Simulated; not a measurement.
## Quadrupolar parameters in WO₃

The cell is a computed structure from the Materials Project (it need not be an observed phase).

```yaml
crystal:
  lattice:
    - [5.34024, 0.00000, 0.00000]
    - [0.00000, 7.46751, 0.00000]
    - [0.00000, 0.00000, 5.23798]
  atoms:
    - { symbol: W, position: [0.50000, 0.00000, 0.50000] }
    - { symbol: W, position: [0.00000, 0.50000, 0.00000] }
    - { symbol: W, position: [0.50000, 0.50000, 0.50000] }
    - { symbol: W, position: [0.00000, 0.00000, 0.00000] }
    - { symbol: O, position: [0.78250, 0.46403, 0.71614] }
    - { symbol: O, position: [0.28250, 0.03597, 0.78386] }
    - { symbol: O, position: [0.21750, 0.53597, 0.28386] }
    - { symbol: O, position: [0.71750, 0.96403, 0.21614] }
    - { symbol: O, position: [0.71750, 0.53597, 0.21614] }
    - { symbol: O, position: [0.21750, 0.96403, 0.28386] }
    - { symbol: O, position: [0.28250, 0.46403, 0.78386] }
    - { symbol: O, position: [0.78250, 0.03597, 0.71614] }
    - { symbol: O, position: [0.99174, 0.25000, 0.07172] }
    - { symbol: O, position: [0.49174, 0.25000, 0.42828] }
    - { symbol: O, position: [0.50826, 0.75000, 0.57172] }
    - { symbol: O, position: [0.00826, 0.75000, 0.92828] }
```

Atom numbers follow the list; atoms alike are taken as one site, whose name carries the number of the first.

Computed with an electronic-structure code: DFT, PBE, plane waves and PAW, with spin–orbit coupling, 420 eV cutoff, Γ-centred 4×3×4 k-points, Fermi–Dirac smearing 0.02 eV.

V_zz is the principal component of the electric field gradient with the largest magnitude, η = (V_xx − V_yy)/V_zz and C_Q = eQV_zz/h. ν_Q = 3|C_Q|/[2I(2I − 1)].

17O: I = 5/2, Q = -25.58 mb. Nuclear quadrupole moments: year-2017 set (Pyykkö).

**Question.** Which values are expected at the nuclei?

**Answer.** 

| site | atoms (order as listed) | first shell | C_Q (MHz) | η | ν_Q (MHz) |
| --- | --- | --- | --- | --- | --- |
| O5 | 5, 6, 7, 8, 9, 10, … | 2 W at 1.91 Å, angle 158° | -1.79 | 0.05 | 0.268 |
| O13 | 13, 14, 15, 16 | 2 W at 1.90 Å, angle 157° | -1.77 | 0.02 | 0.266 |

At O5 and O13 V_zz points along the line of its two bonds (within 1°) in each case.

W has no stable isotope with a ground-state quadrupole moment in the table, so these sites are left out.

A run of the calculation behind this (16 atoms in its input) needed 4.5 min on one thread of Arm Neoverse V1. The command was `dft run input.yaml --threads 1 --pin off --max-ram 2560MiB --backend cpu --events-out ev --progress --plain --runs-dir out`. The host was shared with other jobs. The program was a development build.
